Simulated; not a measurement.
Crystal: Bi2Te2Se.

```
CELL_PARAMETERS angstrom
2.16097 1.24764 10.58557
-2.16097 1.24764 10.58557
0.00000 -2.49527 10.58557
ATOMIC_POSITIONS crystal
Bi 0.39172 0.39172 0.39172
Bi 0.60828 0.60828 0.60828
Te 0.78040 0.78040 0.78040
Te 0.21960 0.21960 0.21960
Se 0.00000 0.00000 0.00000
```

The cell is a database's computed one.

Program: an electronic-structure code. Alike in all runs: task band structure; potentials or basis all-electron LAPW, scalar-relativistic; no spin polarisation; cell as given; k mesh 7 × 7 × 7; cutoff (eV) 190; smearing fermi-dirac 0.05 eV; basis error allowed 0.002 eV/atom.

Question: Order these runs on this cell by their pressure, lowest first.
A. level PBEsol
B. level BLYP
C. level revPBE
D. level r2SCAN

Answer: A (-1.4 GPa), D (0.1 GPa), C (1.9 GPa), B (4.0 GPa).

Time and hardware: 4 timed runs behind this (inputs of 5 atoms) took 12 to 14 s of wall time each, on 4 threads of AMD EPYC 9R45 (Zen 5). The hosts were shared, so the times are rough. The program was a development build.
